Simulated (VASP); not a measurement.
Crystal: Cu3Ge.

```
Cu Ge
1.0
     4.17077    0.00000    0.00000
     0.00000    5.21103    0.00000
     0.00000    0.00000    4.54116
Cu Ge
6 2
Direct
  0.00000 0.50000 0.16331
  0.50000 0.00000 0.83669
  0.50000 0.24831 0.33710
  0.50000 0.75169 0.33710
  0.00000 0.25169 0.66290
  0.00000 0.74831 0.66290
  0.50000 0.50000 0.82486
  0.00000 0.00000 0.17514
```

The cell comes from a database or a generator and needn't be the stable form of this composition.

```yaml
Program: VASP 6.6.1
Task: relaxation of cell and atoms
Functional: LDA
Potentials_or_basis: VASP PAW LDA potentials, release 64 (Cu, Ge_d)
Cutoff: 600 eV
k_mesh: 8 × 8 × 8
Occupations: gaussian, width 0.1 eV
Spin: no spin polarisation
```

At the start: pressure -5.8 GPa; volume 12.34 Å³/atom.

Task: Where does the relaxation end?

Result: Over 13 steps the energy falls by 9.5 meV/atom and the volume is 11.85 Å³/atom (-4.0 %); space group Pmmn (No. 59, to 0.05 Å).

Step by step:
```csv
step,energy change (eV),largest force (eV/Å),pressure (GPa),volume (Å³)
1,0.0000,0.0675,-5.83,98.70
2,-0.0419,0.0795,4.43,92.42
3,-0.0742,0.0561,0.00,94.82
4,-0.0742,0.0563,0.12,94.74
5,-0.0749,0.0418,0.12,94.74
6,-0.0757,0.0233,0.12,94.73
7,-0.0757,0.0261,0.16,94.73
8,-0.0758,0.0171,-0.21,94.95
9,-0.0759,0.0205,-0.13,94.88
10,-0.0760,0.0075,-0.06,94.86
11,-0.0760,0.0032,-0.09,94.84
12,-0.0760,0.0032,-0.06,94.84
13,-0.0760,0.0017,0.05,94.76
```

Final structure:
```yaml
crystal:
  lattice:
    - [4.11434, 0.00000, 0.00000]
    - [0.00000, 5.15858, 0.00000]
    - [0.00000, 0.00000, 4.46487]
  atoms:
    - { symbol: Cu, position: [0.00000, 0.50000, 0.16680] }
    - { symbol: Cu, position: [0.50000, 0.00000, 0.83320] }
    - { symbol: Cu, position: [0.50000, 0.24861, 0.33672] }
    - { symbol: Cu, position: [0.50000, 0.75139, 0.33672] }
    - { symbol: Cu, position: [0.00000, 0.25139, 0.66328] }
    - { symbol: Cu, position: [0.00000, 0.74861, 0.66328] }
    - { symbol: Ge, position: [0.50000, 0.50000, 0.82740] }
    - { symbol: Ge, position: [0.00000, 0.00000, 0.17260] }
```

The LDA cell relaxation behind this (8 atoms in its input) took 95 min of wall time on one MPI rank of Intel Xeon Platinum 8259CL (Skylake/Cascade Lake). The command was `mpirun -np 1 vasp_std > vasp.out`. The host was shared with other jobs, which can slow a run.
